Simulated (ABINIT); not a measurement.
The system is MnPt3.

```
CELL_PARAMETERS angstrom
3.90000 0.00000 0.00000
0.00000 3.90000 0.00000
0.00000 0.00000 3.90000
ATOMIC_POSITIONS crystal
Pt 0.50000 0.50000 0.00000
Pt 0.50000 0.00000 0.50000
Pt 0.00000 0.50000 0.50000
Mn 0.00000 0.00000 0.00000
```

Base run:

* Program: ABINIT 10.8.3 (patched build)
* Functional: LDA
* Potentials or basis: PseudoDojo NC SR LDA v0.4.1 standard
* Cutoff: 1252 eV
* k mesh: 10 × 10 × 10, shifted
* Occupations: fermi-dirac, width 0.2 eV
* Spin: collinear spin, ferromagnetic start
* Starting moments: [0.0, 0.0, 0.0, 4.0] μB

Its results: pressure -10.8 GPa; net moment 4.06 μB per cell; site moments Pt +0.14; Mn +3.42 μB.

The run is repeated on the same cell with these changes: k mesh from 10 × 10 × 10, shifted to 5 × 5 × 5; occupations from fermi-dirac, width 0.2 eV to fermi-dirac, width 0.05 eV. What comes out?

Pressure -11.2 GPa; net moment 4.08 μB per cell; site moments Pt +0.14; Mn +3.45 μB.

Of two timed runs behind this (inputs of 4 atoms), the shorter needed 82 s of wall time and the longer 12 min, on 4 MPI ranks of Arm Neoverse V2. Among them: LDA single point, 82 s. The hosts were shared with other jobs.
